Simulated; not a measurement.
SbS: relaxation step by step

Recipe of this trial structure of SbS: random cell by space group and Wyckoff sites (Immm, No. 71). Lengths were set from tabulated atomic sizes, so they are only a guess.

```
Sb S
1.0
    -1.93148    2.71498    2.99200
     1.93148   -2.71498    2.99200
     1.93148    2.71498   -2.99200
Sb S
1 1
Cartesian
  0.0000 0.0000 2.9920
  0.0000 2.7150 0.0000
```

Level of theory: DFT PBE, scalar-relativistic, plane waves, PAW. Cutoff 420 eV, Gaussian smearing, Γ-centred meshes. Cell and atoms relax first on a coarse mesh and then on a finer one. In between, the cell is made exact in the group found at 0.06 Å. In metals the finer mesh still leaves noise of several meV/atom or more. The steps can't lower the symmetry of their start. No spin polarisation.

Steps on the 6×6×6 mesh (2 atoms, 28 steps). The free energy counts from the last step; some steps are skipped; the plane-wave basis is renewed at times, which shifts energy and pressure.

```tsv
step	ΔF (meV/atom)	V (Å³/atom)	P (GPa)
1	3551.3	31.38	50.28
3	1623.2	34.46	23.72
5	762.4	35.37	6.80
7	636.2	34.57	0.12
9	444.0	28.88	-1.12
11	199.2	23.48	1.11
13	151.7	22.37	-0.02
16	60.9	22.55	4.15
18	16.5	23.17	0.93
20	10.6	23.27	0.04
22	8.8	23.30	-0.03
24	8.3	23.25	1.27
26	0.4	23.46	0.20
28	0.0	23.51	0.06
```

The relaxed structure, after a last relaxation on the converged mesh:

```
CELL_PARAMETERS angstrom
-1.78338 2.29172 2.86688
1.78338 -2.29172 2.86688
1.78338 2.29172 -2.86688
ATOMIC_POSITIONS crystal
Sb 0.50000 0.00000 0.50000
S 0.00000 0.50000 0.50000
```

The symmetry stays Immm (No. 71). The volume per atom shrinks by 25.3 %, from 31.4 to 23.4 Å³. The shortest distance goes from 1.93 Å (Sb–S) to 2.87 Å (Sb–S). The energy falls by about 3.6 eV/atom (the start's value is from the coarse mesh). The end is written in a standard setting, so origin, axes and order of atoms can differ from the start's. Around Sb lie 6 S at 2.87–2.90 Å; S has 6 Sb at 2.87–2.90 Å.

- Volume per atom: 23.43 Å³
- Density: 5.45 g/cm³
- Formation energy: +0.04 eV/atom
- Gap on the 20×20×20 mesh of the 2-atom cell: 0 eV (a metal)

Formation energies are uncorrected and refer to the elements' standard structures at the same level.

The last run used Gaussian smearing of 0.10 eV. Spin–orbit coupling, which can matter for Sb, is left out. An odd number of electrons in the primitive cell allows no gap without spin; a larger cell or a magnetic state could open one. The reference form of S is held partly by dispersion forces, which this level lacks. Symmetry constrained the relaxation, so the result can be a saddle point. In all, the 3 runs took 8 min on 1 thread of AMD EPYC (Zen 3), on a shared host. Another cell of SbS relaxed alike, in P-1 (a Materials Project cell), lies 96 meV/atom lower, so this cell isn't the stable form at this level.
